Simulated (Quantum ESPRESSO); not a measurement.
# SmBi under changes of volume

One of the cells (30.439 Å³/atom); the others are scaled copies at fixed shape and fractional positions:

```xyz
2
Lattice="4.1958 0.0000 0.0000 0.0000 4.1958 0.0000 0.0000 0.0000 3.4581" Properties=species:S:1:pos:R:3 pbc="T T T"
Bi    2.0979    2.0979    1.7291
Sm    0.0000    0.0000    0.0000
```

Measurements of this composition are mostly on another form, of space group No. 225.

```yaml
Program: Quantum ESPRESSO 7.5
Functional: PBE
Potentials_or_basis: SSSP 1.3 efficiency PBE
Cutoff: 748 eV
Density_cutoff: 5987 eV
k_mesh: 6 × 6 × 8
Occupations: fermi-dirac, width 0.05 eV
Spin: collinear spin, ferromagnetic start
Starting_moments: "[0.0, 5.0] μB"
```

```csv
volume (Å³/atom),energy over the lowest point (meV/atom),pressure (GPa)
28.613,42.56,5.0
29.222,25.86,3.7
29.830,13.68,2.6
30.439,5.58,1.6
31.048,?,?
31.657,0.00,-0.1
32.266,1.80,-0.9
```

Q: What does the run at 31.048 Å³/atom give?

A: Energy over the lowest point 1.15 meV/atom; pressure 0.7 GPa.

Worked out: A Birch-Murnaghan fit of order 3 (a polynomial in V^(-2/3)) to the other rows has its minimum at 31.58 Å³/atom with B0 = V·E''(V) = 41 GPa and B' = 4.5 at fixed shape and positions, which overstates the stiffness. It gives 1.14 meV/atom at 31.048 Å³/atom, against the run's 1.15, and -dE/dV = 0.7 GPa, against 0.7.

Energies are extrapolated to zero smearing.

Caveats: the magnetic or orbital state may not be the lowest; without U or exact exchange the f levels are misplaced, which can close gaps and shift moments and volumes.

Cost: 7 timed runs behind this (PBE single point; inputs of 2 atoms) took 2.4 to 2.8 min of wall time each (median 2.5 min), on 2 MPI ranks of Arm Neoverse V1. Launch command: `OMP_NUM_THREADS=1 mpirun -n 2 pw.x -nk 2 -in pw.in > pw.out`. The hosts were shared, so the times are rough.
